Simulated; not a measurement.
# SnP: relaxation and properties, part 2 of 3

The task, for SnP: find the equilibrium cell, see whether it has a gap, which orbitals make up the states near it and how charge is shared, compare with the cell as listed and measure the bulk modulus from energies at several volumes.

DFT PBE, scalar-relativistic, plane waves, PAW.

## (4) Static run: bands, density of states and charges

Contents of input.yaml:

```yaml
crystal:
  lattice:
    - [0.0, 2.7956461803, 2.7956461803]
    - [2.7956461803, 0.0, 2.7956461803]
    - [2.7956461803, 2.7956461803, 0.0]
  atoms:
    - { symbol: Sn, position: [0.5, 0.5, 0.5] }
    - { symbol: P, position: [0.0, 0.0, 0.0] }
basis:
  ecutwfc: 420
kpoints:
  mp_grid: { grid: [14, 14, 14] }
  band_path:
    path:
      - [[0.0, 0.0, 0.0], [0.5, 0.0, 0.5], [0.625, 0.25, 0.625]]
      - [[0.375, 0.375, 0.75], [0.0, 0.0, 0.0], [0.5, 0.5, 0.5], [0.5, 0.25, 0.75], [0.5, 0.0, 0.5]]
    npoints: 14
hamiltonian:
  xc: pbe
scf:
  occupations: { method: gaussian, width: 0.1 }
  n_extra_bands: 6
output:
  forces: true
  stress: true
  eigenvalues: true
  populations: true
  dos: { projected: true, de: 0.02, nscf_kmesh: { grid: [21, 21, 21] } }
  bader: true
  write_density: true
  write_potential: true
  elf: true
  volumetric_format: npy
```

Started as:

```bash
$ dft run input.yaml --threads 1 --pin off --max-ram 2560MiB --backend cpu --events-out ev --progress --plain --runs-dir out
```

Log:

```text
Warning: RAYON_NUM_THREADS=1 ignored (pool sized by the plan → 1); use --threads N
scf.n_extra_bands = 6 over 10 filled bands (N_el = 19.0): the run solves 16 bands
Engine: dft, aarch64-unknown-linux-gnu
Pseudopotentials: kind: paw
Pseudopotential: Sn, paw, valence charge 14, recommended cutoff 420 eV (normal), Sn.paw
Pseudopotential: P, paw, valence charge 5, recommended cutoff 420 eV (normal), P.paw
Functional definition: PBE
  parameter kappa = 0.804
  parameter beta = 0.06672455060314922
  exchange = pbe_x(kappa = kappa, mu = beta*pi^2/3)
  correlation = pbe_c(beta = beta)
Crystal: 2 atoms, lattice volume = 43.700 Å³
Basis set: ecut = 420 eV, 869 PW (Γ), exchange–correlation on 54×54×54 points (8 copies of the dense FFT grid, shifted against one another)
Bands: 16, of which v1, the nominal top of the filled ones, is band 10 counted from 1 (9 counted from 0)
Symmetry: 48 space group operations
Space group: Fm-3m (ITA 225), of the structure as read, at distance tolerance 3.5e-5 Å
k-points: 104 of 2744
Non-local potential: Sn, projectors of the file, l = 0: 2, l = 1: 2, l = 2: 2, l = 3: 2
Non-local potential: P, projectors of the file, l = 0: 2, l = 1: 2, l = 2: 2
PAW form: soft (Blöchl's): semilocal exchange-correlation on the pseudo side does not see the compensation charge
PAW one-centre angular grid: Sn, 590 points (default); XC on 64 Gauss nodes
PAW one-centre angular grid: P, 110 points (default); XC on 64 Gauss nodes
Initial density: superposition of atomic densities (neutral atoms: chi_scale 0, normalization atom), corrected by the library's trained network
Initial wavefunctions: pseudopotential atomic-orbital guess
Functional: x = pbe(κ = 0.804, μ = 0.2195149727645171), c = pbe(β = 0.06672455060314922)
SCF iter   1: F=—  HF=-6779.935177 eV  |F-HF|=—  |Δ(HF+E_count)|=         —  Δρ=1.26e-3  dr2=1.13e-3  ethr=1.77e-3  ⟨swp⟩=6.0  Hψ=9945  notcnv=0  defer=7
preconditioner: auto → none  [insulator: Δε(μ)=0.142 eV  Ē_g=20.032 eV  σ=0.100 eV  W_gap=0.65  n_scr=14 (ndim 8)  ℏωp=24.5 eV  f_vac=0.000  D(μ)=0.38/eV (n_scr^D=0)  ε∞_Penn≈2.5]
SCF iter   2: F=—  HF=-6779.934251 eV  |F-HF|=—  |Δ(HF+E_count)|=   9.26e-4  Δρ=7.89e-4  dr2=3.28e-4  ethr=5.96e-6  ⟨swp⟩=2.4  Hψ=3560  notcnv=0  defer=15
SCF iter   3: F=—  HF=-6779.934184 eV  |F-HF|=—  |Δ(HF+E_count)|=   6.61e-5  Δρ=2.87e-4  dr2=5.76e-5  ethr=1.73e-6  ⟨swp⟩=2.7  Hψ=2358  notcnv=0  defer=15
SCF iter   4: F=—  HF=-6779.934189 eV  |F-HF|=—  |Δ(HF+E_count)|=   4.91e-6  Δρ=1.34e-4  dr2=5.65e-6  ethr=3.03e-7  ⟨swp⟩=2.1  Hψ=1989  notcnv=0  defer=15
SCF iter   5: F=—  HF=-6779.934186 eV  |F-HF|=—  |Δ(HF+E_count)|=   2.95e-6  Δρ=2.38e-5  dr2=2.03e-7  ethr=2.98e-8  ⟨swp⟩=2.0  Hψ=2449  notcnv=0  defer=15
SCF iter   6: F=-6779.934186 eV  HF=-6779.934186 eV  |F-HF|=7.44e-9  |Δ(HF+E_count)|=   1.17e-7  Δρ=4.55e-6  dr2=6.47e-9  ethr=5.26e-10  ⟨swp⟩=13.6  Hψ=12077  notcnv=0
SCF 1 converged in 6 iterations: F = -6779.934186 eV  dr2 = 6.47e-9
NSCF: frozen V_eff on 86 k-points
NSCF: frozen V_eff on 286 k-points
SCF converged after 6 iterations
Free energy (F): -6779.934186 eV
Harris-Foulkes:  -6779.934186 eV  (|F-HF|=7.44e-9)
Internal energy: -6779.932274 eV  (E = F + TS)
E sigma→0 (E₀):  -6779.933230 eV
Entropy (-TS):   -0.001913 eV (-0.956 meV/atom)
Fermi energy:    10.025888 eV
--- Per-component energies (eV) ---
  E_band       = -73.048181
  E_kinetic    = 255.698794
  E_local      = -962.108214  (includes V_loc(G=0)·N_el)
  E_nonlocal   = 1.762375
  E_hartree    = 575.830334
  E_xc         = -443.595038
  E_vxc        = -156.313728  (∫ρ·V_xc dr)
  E_paw        = -4706.315423  (= ΣΔE_a)
  E_vpaw       = -363.751506  (= ΣTr[D̂ρ^β])
  E_aug_tail   = 0.000002  (compensation charges beyond the density's cutoff)
  E_ewald      = -1501.205103
  E_smearing   = -0.001913  (= −TS)
  E_closure    = -0.000000  (closes the sum)
  Σ components = -6779.934186   (vs F -6779.934186, Δ=0.00e0)
--- Forces (eV/Å), atoms counted from 1 ---
  atom   1  Sn     0.00000000     0.00000000     0.00000000
  atom   2  P     -0.00000000     0.00000000    -0.00000000
  max |Σ_I F_I| component: 5.34e-29 eV/Å
--- Stress (GPa, compression-positive) ---
       -0.032596       0.000000       0.000000
       -0.000000      -0.032596      -0.000000
       -0.000000       0.000000      -0.032596
  P = ⅓ Tr σ = -0.0326 GPa (-0.326 kbar)
--- Band table (eV; the first three rows and the last of 104) ---
  k-point 0: bands = ["-11.5277", "-11.5277", "-11.5225", "-11.5225", "-11.5225", "-3.0013", "8.1145", "8.7521", "8.7521", "8.7521", "15.7867", "15.7867", "15.7867", "15.9412", "15.9412", "15.9412"]
  k-point 1: bands = ["-11.5282", "-11.5282", "-11.5223", "-11.5213", "-11.5213", "-2.9357", "7.2777", "8.7574", "8.7574", "9.4689", "15.1717", "15.3090", "15.3090", "16.0256", "16.0256", "16.2318"]
  k-point 2: bands = ["-11.5302", "-11.5302", "-11.5216", "-11.5173", "-11.5173", "-2.7401", "6.1299", "8.7776", "8.7776", "10.2429", "14.3875", "14.3875", "14.4491", "16.3369", "16.3871", "16.3871"]
  k-point 103: bands = ["-11.5650", "-11.5229", "-11.5171", "-11.5040", "-11.4808", "0.2447", "3.0679", "4.8092", "5.3377", "10.3563", "12.9025", "15.0374", "16.3365", "18.7294", "19.5512", "22.4905"]
--- Löwdin populations: 2 sites ---
  site symbol       q [e]
     0     Sn     13.6181
     1      P      5.3066
  spilling = 0.003961 (of n_electrons = 19.000000)
--- Bader charges: 2 sites ---
  site symbol  charge [e]  shift [e]
     0     Sn      0.8601     0.0000
     1      P     -0.8601     0.0000
  estimated error of the sums over rays = 3.2e-4 e
```

It took 24 s on 1 thread of an Arm CPU, shared host; peak memory 0.37 GiB.

By site:

```csv
atom,Löwdin electrons,Bader charge (e),Bader volume (Å³)
Sn1,13.62,+0.86,20.3
P2,5.31,-0.86,23.4
```

bands.tsv at the labelled points (eV, zero at the Fermi level; the bands nearest the Fermi level):

```tsv
point	band 7	band 8	band 9	band 10	band 11	band 12	band 13	band 14
Γ	-1.91	-1.27	-1.27	-1.27	5.76	5.76	5.76	5.92
X	-5.97	-5.25	-3.42	-3.42	2.59	7.65	7.65	8.67
U	-7.16	-5.44	-2.79	-1.74	4.27	4.94	6.57	7.27
K	-7.16	-5.44	-2.79	-1.74	4.27	4.94	6.57	7.27
Γ	-1.91	-1.27	-1.27	-1.27	5.76	5.76	5.76	5.92
L	-8.53	-0.86	-0.86	1.09	1.39	1.39	2.66	9.84
W	-7.02	-4.96	-4.96	0.75	2.42	5.66	5.66	9.09
X	-5.97	-5.25	-3.42	-3.42	2.59	7.65	7.65	8.67
```

Counts of states by energy window (eV from the Fermi level), total and by projection:

| from | to | total | Sn 5s | Sn 5p | P 3s | P 3p |
| --- | --- | --- | --- | --- | --- | --- |
| -8 | -7 | 0.85 | 0.46 | 0.04 | 0.07 | 0.28 |
| -7 | -6 | 0.60 | 0.26 | 0.04 | 0.11 | 0.18 |
| -6 | -5 | 0.50 | 0.12 | 0.12 | 0.07 | 0.20 |
| -5 | -4 | 0.71 | 0.07 | 0.25 | 0.04 | 0.35 |
| -4 | -3 | 1.10 | 0.05 | 0.37 | 0.04 | 0.63 |
| -3 | -2 | 1.20 | 0.06 | 0.34 | 0.04 | 0.74 |
| -2 | -1 | 1.21 | 0.08 | 0.26 | 0.04 | 0.82 |
| -1 | 0 | 0.67 | 0.11 | 0.17 | 0.03 | 0.34 |
| 0 | 1 | 0.83 | 0.18 | 0.22 | 0.03 | 0.36 |
| 1 | 2 | 0.57 | 0.04 | 0.34 | 0.07 | 0.09 |
| 2 | 3 | 1.11 | 0.03 | 0.67 | 0.12 | 0.17 |
| 3 | 4 | 1.29 | 0.06 | 0.49 | 0.06 | 0.28 |
| 4 | 5 | 1.51 | 0.05 | 0.55 | 0.03 | 0.37 |

The solved bands begin to run out at 5.9 eV, so nothing above is shown.

A further 12 or so states lie below the table's range.

Axes a, b and c in the maps are those of this run's conventional cell (a, b, c = 5.591, 5.591, 5.591 Å).

Density in a lattice plane of the grid's cell (edges 5.59 and 5.59 Å, at 0.000 of the third edge), which holds Sn and P.

Values in e/Å³, 12 rows by 12 columns:
```
 0.50  0.65  0.42  0.24  0.47  2.67  6.34  2.66  0.47  0.24  0.42  0.65
 0.55  0.42  0.21  0.13  0.19  0.47  0.78  0.47  0.20  0.13  0.21  0.42
 0.31  0.24  0.13  0.09  0.13  0.24  0.31  0.24  0.13  0.09  0.13  0.24
 0.78  0.47  0.19  0.13  0.21  0.42  0.55  0.42  0.21  0.13  0.20  0.47
 6.34  2.67  0.47  0.24  0.42  0.65  0.50  0.65  0.42  0.24  0.47  2.66
16.62  6.34  0.78  0.31  0.55  0.50  0.03  0.50  0.55  0.31  0.78  6.34
 6.34  2.66  0.47  0.24  0.42  0.65  0.50  0.65  0.42  0.24  0.47  2.67
 0.78  0.47  0.20  0.13  0.21  0.42  0.55  0.42  0.21  0.13  0.19  0.47
 0.31  0.24  0.13  0.09  0.13  0.24  0.31  0.24  0.13  0.09  0.13  0.24
 0.55  0.42  0.21  0.13  0.20  0.47  0.78  0.47  0.19  0.13  0.21  0.42
 0.50  0.65  0.42  0.24  0.47  2.66  6.34  2.67  0.47  0.24  0.42  0.65
 0.03  0.50  0.55  0.31  0.78  6.34 16.62  6.34  0.78  0.31  0.55  0.50
```
Columns run along the first of these edges and rows up along the second, over one cell in 12 and 12 even steps from the bottom left corner. Atoms in the plane (fractional): Sn at (0.00, 0.50), Sn at (0.50, 0.00), P at (0.00, 0.00), P at (0.50, 0.50).

ELF in the same plane.

Values, 12 rows by 12 columns:
```
0.32 0.68 0.77 0.46 0.30 0.19 0.06 0.19 0.30 0.46 0.77 0.68
0.84 0.77 0.53 0.24 0.27 0.30 0.30 0.30 0.27 0.24 0.53 0.77
0.54 0.46 0.24 0.10 0.24 0.46 0.54 0.46 0.24 0.10 0.24 0.46
0.30 0.30 0.27 0.24 0.53 0.77 0.84 0.77 0.53 0.24 0.27 0.30
0.06 0.19 0.30 0.46 0.77 0.68 0.32 0.68 0.77 0.46 0.30 0.19
0.00 0.06 0.30 0.54 0.84 0.32 0.03 0.32 0.84 0.54 0.30 0.06
0.06 0.19 0.30 0.46 0.77 0.68 0.32 0.68 0.77 0.46 0.30 0.19
0.30 0.30 0.27 0.24 0.53 0.77 0.84 0.77 0.53 0.24 0.27 0.30
0.54 0.46 0.24 0.10 0.24 0.46 0.54 0.46 0.24 0.10 0.24 0.46
0.84 0.77 0.53 0.24 0.27 0.30 0.30 0.30 0.27 0.24 0.53 0.77
0.32 0.68 0.77 0.46 0.30 0.19 0.06 0.19 0.30 0.46 0.77 0.68
0.03 0.32 0.84 0.54 0.30 0.06 0.00 0.06 0.30 0.54 0.84 0.32
```
Columns run along the first of these edges and rows up along the second, over one cell in 12 and 12 even steps from the bottom left corner. Atoms in the plane (fractional): Sn at (0.00, 0.50), Sn at (0.50, 0.00), P at (0.00, 0.00), P at (0.50, 0.50).

Both are smooth fields of the valence electrons: close to the nuclei they are not physical.

The highest ELF values outside the cores: 0.85 in the shell around P, 0.8 Å from P.

## (5) Back to the database's cell

Contents of input.yaml:

```yaml
crystal:
  lattice:
    - [0.0, 2.7793363473, 2.7793363473]
    - [2.7793363473, 0.0, 2.7793363473]
    - [2.7793363473, 2.7793363473, 0.0]
  atoms:
    - { symbol: Sn, position: [0.5, 0.5, 0.5] }
    - { symbol: P, position: [0.0, 0.0, 0.0] }
basis:
  ecutwfc: 420
kpoints:
  mp_grid: { grid: [14, 14, 14] }
hamiltonian:
  xc: pbe
scf:
  occupations: { method: gaussian, width: 0.1 }
output:
  forces: true
  stress: true
  eigenvalues: true
  populations: true
```

Started as:

```bash
$ dft run input.yaml --threads 1 --pin off --max-ram 2560MiB --backend cpu --events-out ev --progress --plain --runs-dir out
```

Log (excerpt; [...] marks lines left out):

```text
[...]
SCF converged after 6 iterations
Free energy (F): -6779.931205 eV
[...]
E sigma→0 (E₀):  -6779.930275 eV
Entropy (-TS):   -0.001860 eV (-0.930 meV/atom)
Fermi energy:    10.306498 eV
[...]
--- Forces (eV/Å), atoms counted from 1 ---
  atom   1  Sn     0.00000000    -0.00000000     0.00000000
  atom   2  P     -0.00000000     0.00000000     0.00000000
[...]
--- Stress (GPa, compression-positive) ---
[...]
        0.000000       1.309916       0.000000
        0.000000      -0.000000       1.309916
  P = ⅓ Tr σ = 1.3099 GPa (13.099 kbar)
--- Band table (eV; the first three rows and the last of 104) ---
  k-point 0: bands = ["-11.2752", "-11.2752", "-11.2690", "-11.2690", "-11.2690", "-2.8823", "8.5147", "8.9886", "8.9886", "8.9886", "16.0330", "16.0330", "16.0330", "16.2962"]
[...]
--- Löwdin populations: 2 sites ---
  site symbol       q [e]
     0     Sn     13.6175
     1      P      5.3052
  spilling = 0.004071 (of n_electrons = 19.000000)
```

Run time: 5 s. Hardware: 1 thread of an Arm CPU, shared host; peak memory 0.34 GiB.

Per atom:

```csv
atom,Löwdin electrons
Sn1,13.62
P2,5.31
```

## (6) The cell scaled to 0.97 of its volume

input.yaml: that of step 5 with these lines changed.

```diff
@@ -2,5 +2,5 @@
   lattice:
-    - [0.0, 2.7793363473, 2.7793363473]
-    - [2.7793363473, 0.0, 2.7793363473]
-    - [2.7793363473, 2.7793363473, 0.0]
+    - [0.0, 2.7674053992, 2.7674053992]
+    - [2.7674053992, 0.0, 2.7674053992]
+    - [2.7674053992, 2.7674053992, 0.0]
   atoms:
@@ -20,2 +20 @@
   eigenvalues: true
-  populations: true
```

Started as:

```bash
$ dft run input.yaml --threads 1 --pin off --max-ram 2560MiB --backend cpu --events-out ev --progress --plain --runs-dir out
```

Log (excerpt; [...] marks lines left out):

```text
Warning: RAYON_NUM_THREADS=1 ignored (pool sized by the plan → 1); use --threads N
[...]
[... 4 set-up lines as earlier in the session ...]
[...]
Crystal: 2 atoms, lattice volume = 42.389 Å³
[...]
  atom   2  P     -0.00000000     0.00000000     0.00000000
[...]
--- Stress (GPa, compression-positive) ---
        2.375653       0.000000       0.000000
        0.000000       2.375653       0.000000
       -0.000000       0.000000       2.375653
  P = ⅓ Tr σ = 2.3757 GPa (23.757 kbar)
--- Band table (eV; the first three rows and the last of 104) ---
  k-point 0: bands = ["-11.0875", "-11.0875", "-11.0806", "-11.0806", "-11.0806", "-2.7936", "8.8139", "9.1652", "9.1652", "9.1652", "16.2166", "16.2166", "16.2166", "16.5606"]
[...]
```

It took 4.1 s on 1 thread of an Arm CPU, shared host; peak memory 0.34 GiB.

## (7) The cell scaled to 1.03 of its volume

input.yaml: that of step 6 with these lines changed.

```diff
@@ -2,5 +2,5 @@
   lattice:
-    - [0.0, 2.7674053992, 2.7674053992]
-    - [2.7674053992, 0.0, 2.7674053992]
-    - [2.7674053992, 2.7674053992, 0.0]
+    - [0.0, 2.8233276457, 2.8233276457]
+    - [2.8233276457, 0.0, 2.8233276457]
+    - [2.8233276457, 2.8233276457, 0.0]
   atoms:
```

Started as:

```bash
$ dft run input.yaml --threads 1 --pin off --max-ram 2560MiB --backend cpu --events-out ev --progress --plain --runs-dir out
```

Log (excerpt; [...] marks lines left out):

```text
[...]
SCF converged after 6 iterations
Free energy (F): -6779.925450 eV
[...]
E sigma→0 (E₀):  -6779.924483 eV
Entropy (-TS):   -0.001935 eV (-0.968 meV/atom)
Fermi energy:    9.559702 eV
[...]
--- Forces (eV/Å), atoms counted from 1 ---
  atom   1  Sn     0.00000000    -0.00000000     0.00000000
  atom   2  P     -0.00000000     0.00000000    -0.00000000
[...]
--- Stress (GPa, compression-positive) ---
       -2.042588       0.000000       0.000000
        0.000000      -2.042588       0.000000
        0.000000      -0.000000      -2.042588
  P = ⅓ Tr σ = -2.0426 GPa (-20.426 kbar)
--- Band table (eV; the first three rows and the last of 104) ---
  k-point 0: bands = ["-11.9453", "-11.9453", "-11.9416", "-11.9416", "-11.9416", "-3.1979", "7.4576", "8.3632", "8.3632", "8.3632", "15.3553", "15.3553", "15.3553", "15.3809"]
[...]
```

It took 4.2 s on 1 thread of an Arm CPU, shared host; peak memory 0.34 GiB.

## (8) Point at V/V0 = 0.94

input.yaml: that of step 7 with these lines changed.

```diff
@@ -2,5 +2,5 @@
   lattice:
-    - [0.0, 2.8233276457, 2.8233276457]
-    - [2.8233276457, 0.0, 2.8233276457]
-    - [2.8233276457, 2.8233276457, 0.0]
+    - [0.0, 2.7385761631, 2.7385761631]
+    - [2.7385761631, 0.0, 2.7385761631]
+    - [2.7385761631, 2.7385761631, 0.0]
   atoms:
```

Started as:

```bash
$ dft run input.yaml --threads 1 --pin off --max-ram 2560MiB --backend cpu --events-out ev --progress --plain --runs-dir out
```

Log (excerpt; [...] marks lines left out):

```text
Warning: RAYON_NUM_THREADS=1 ignored (pool sized by the plan → 1); use --threads N
[...]
[... 4 set-up lines as earlier in the session ...]
[...]
Crystal: 2 atoms, lattice volume = 41.078 Å³
[...]
  atom   2  P     -0.00000000     0.00000000     0.00000000
[...]
--- Stress (GPa, compression-positive) ---
        5.249797       0.000000      -0.000000
       -0.000000       5.249797      -0.000000
        0.000000      -0.000000       5.249797
  P = ⅓ Tr σ = 5.2498 GPa (52.498 kbar)
--- Band table (eV; the first three rows and the last of 104) ---
  k-point 0: bands = ["-10.6231", "-10.6231", "-10.6142", "-10.6142", "-10.6142", "-2.5739", "9.5598", "9.6047", "9.6047", "9.6047", "16.6727", "16.6727", "16.6727", "17.2166"]
[...]
```

Wall time 3.9 s (1 thread of an Arm CPU, shared host); peak memory 0.34 GiB.

[end of part 2 of 3]
